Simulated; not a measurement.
**CrAgS2 (R3m): equation of state**

One table from this session's results is given with a row withheld; the runs are named, their logs left out.

The COD entry's cell or inner coordinates are ideal or old and differ from later refinements, so a difference from it is no clean test against experiment.

Method: DFT PBE, scalar-relativistic, plane waves, PAW.

## The structure to begin with

It takes space group R3m (No. 160, trigonal). The conventional cell has a = 3.539 Å, b = 3.539 Å, c = 20.384 Å, α = 90.00°, β = 90.00°, γ = 120.00°. Cr (site symmetry 3m) has 6 S at 2.39 to 2.44 Å as nearest neighbours. Ag (site symmetry 3m) has 4 S at 2.43 to 2.72 Å as nearest neighbours. S (site symmetry 3m) is surrounded by 3 Cr at 2.39 Å and 1 Ag at 2.43 Å. S (site symmetry 3m) is surrounded by 3 Cr at 2.44 Å and 3 Ag at 2.72 Å.

As a file:

```cif
data_structure
_symmetry_space_group_name_H-M 'R3m:H'
_symmetry_Int_Tables_number 160
_cell_length_a 3.5389
_cell_length_b 3.5389
_cell_length_c 20.3838
_cell_angle_alpha 90.000
_cell_angle_beta 90.000
_cell_angle_gamma 120.000
_cell_volume 221.08
loop_
_atom_site_label
_atom_site_type_symbol
_atom_site_symmetry_multiplicity
_atom_site_Wyckoff_symbol
_atom_site_fract_x
_atom_site_fract_y
_atom_site_fract_z
_atom_site_occupancy
Cr1 Cr 3 a 0.66667 0.33333 0.33261 1
Ag1 Ag 3 a 0.66667 0.33333 0.17907 1
S1 S 3 a 0.66667 0.33333 0.05994 1
S2 S 3 a 0.00000 0.00000 0.26698 1
```

An earlier run at PBE left this cell at 18.424 Å³/atom and 0.01 GPa (8×8×8 mesh). The large moments point both ways and cancel.

Volume factors to run: 0.980, 1.020, 0.960, 1.040.

The first run:

The input, input.yaml:

```yaml
crystal:
  lattice:
    - [1.7575810351, -1.0147398837, 13.4980087762]
    - [0.0, 2.0294797675, 13.4980087762]
    - [-1.7575810351, -1.0147398837, 13.4980087762]
  atoms:
    - { symbol: Cr, position: [0.0003628461, 0.0003628461, 0.0003628461], spin: 2.92 }
    - { symbol: Ag, position: [0.0771321347, 0.0771321347, 0.0771321347] }
    - { symbol: S, position: [0.1366965671, 0.1366965671, 0.1366965671] }
    - { symbol: S, position: [0.3665084522, 0.3665084522, 0.3665084522] }
    - { symbol: Cr, position: [0.5003628459, 0.5003628459, 0.5003628459], spin: -2.92 }
    - { symbol: Ag, position: [0.5771321347, 0.5771321347, 0.5771321347] }
    - { symbol: S, position: [0.6366965672, 0.6366965672, 0.6366965672] }
    - { symbol: S, position: [0.8665084521, 0.8665084521, 0.8665084521] }
basis:
  ecutwfc: 420
  ecutrho_ratio: 4
kpoints:
  mp_grid: { grid: [8, 8, 8] }
hamiltonian:
  xc: pbe
scf:
  occupations: { method: gaussian, width: 0.05 }
output:
  forces: true
  stress: true
  eigenvalues: true
  populations: true
magnetization:
  spin_polarized: true
relax:
  f_tol: 0.01
  max_steps: 40
  cell: { stress_tol: 0.1, fix: [volume] }
```

Run with:

```console
$ dft run input.yaml --threads 4 --pin off --max-ram 10240MiB --backend cpu --events-out ev --progress --plain --runs-dir out
```

Among the steps run: At 0.980 of the relaxed volume; At 1.020 of the relaxed volume; Scaling the volume by 0.960; At 1.040 of the relaxed volume.

One table of the session follows, with a row left open; its other results are not shown here.

It belongs to the step «Energy and pressure against volume». 

```
volume (Å³/atom)  energy (meV/atom)  pressure (GPa)  gap (eV)  moment of atom 1 (μB)
          17.687               7.50            3.38      0.91                   2.60
          18.055               1.82            1.60      0.99                   2.63
          18.424               0.00            0.01      1.06                   2.66
          18.792                  ?               ?         ?                      ?
          19.161               6.49           -2.73      1.06                   2.71
```

Q: Estimate the row for volume (Å³/atom) = 18.792 from the others.

Worked estimate for «energy (meV/atom)». A straight line through the neighbours (18.424, 0.00) and (19.161, 6.49) gives 0.00 + (6.49 − 0.00) × (18.792 − 18.424) / (19.161 − 18.424) = 3.24; a parabola fitted to 3 rows on both sides gives 1.55.

As computed: energy (meV/atom): 1.68; pressure (GPa): -1.44; gap (eV): 1.06; moment of atom 1 (μB): 2.68. In «energy (meV/atom)» the line misses by +1.56 and the parabola by -0.13.

To keep in mind: Warnings in the runs' records: anti translation declined, stability check not made.

Time and hardware: 5 of the runs behind this (inputs of 8 atoms) took 2.2 to 4.3 min of wall time each (median 2.8 min), on 4 threads of Intel Xeon Platinum 8259CL (Skylake/Cascade Lake). The hosts were shared, and the program was a development build.
